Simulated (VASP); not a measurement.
## YN: relaxation of cell and atoms with vdW-DF-cx

YN:

```
Y N
1.0
     0.00000    2.43850    2.43850
     2.43850    0.00000    2.43850
     2.43850    2.43850    0.00000
Y N
1 1
Direct
  0.00000 0.00000 0.00000
  0.50000 0.50000 0.50000
```

| Quantity | Value |
| --- | --- |
| Program | VASP 6.6.1 |
| Task | relaxation of cell and atoms |
| Functional | vdW-DF-cx |
| Potentials or basis | VASP PAW PBE potentials, release 64 (Y_sv, N_s) |
| Cutoff | 480 eV |
| k mesh | 9 × 9 × 9 |
| Occupations | gaussian, width 0.01 eV |
| Spin | no spin polarisation |
| Optimiser | BFGSLineSearch |
| Further INCAR settings | ALGO = Normal; EDIFF = 1.00e-07 |

The relaxed volume is 14.41 Å³/atom. The relaxed cell is a = 3.441 Å, b = 3.441 Å, c = 3.441 Å, α = 60.00°, β = 60.00°, γ = 60.00°, the space group after relaxing (to 0.05 Å) is Fm-3m (No. 225) and the energy gained by relaxing is 0.3 meV/atom. The ionic steps are 2, the pressure after relaxing is -0.2 GPa and the band gap on the k mesh is 0.19 eV, indirect (least direct gap 0.59 eV).

The path:
| step | energy change (eV) | largest force (eV/Å) | pressure (GPa) | volume (Å³) |
| --- | --- | --- | --- | --- |
| 1 | 0.0000 | 0.0000 | -1.26 | 29.00 |
| 2 | -0.0007 | 0.0000 | -0.22 | 28.82 |

Final structure:
```
Y N
1.0
     0.00000    2.43345    2.43345
     2.43345    0.00000    2.43345
     2.43345    2.43345    0.00000
Y N
1 1
Direct
  0.00000 0.00000 0.00000
  0.50000 0.50000 0.50000
```

Levels at points of the mesh, in eV from the valence-band top:
| k point | band 5 | band 6 | band 7 | band 8 | band 9 | band 10 | band 11 | band 12 |
| --- | --- | --- | --- | --- | --- | --- | --- | --- |
| (0.00, 0.00, 0.00) | -12.89 | 0.00 | 0.00 | 0.00 | 3.14 | 3.14 | 3.14 | 4.31 |

It took 93 s on 1 thread of Intel(R) Xeon(R) 6975P-C (Granite Rapids) (shared host), peak memory 0.34 GiB.

Caveat: the PAW data sets were made with another functional, which shifts forces and pressure a little; an odd mesh through Γ misses points on the zone boundary, where band edges often lie.
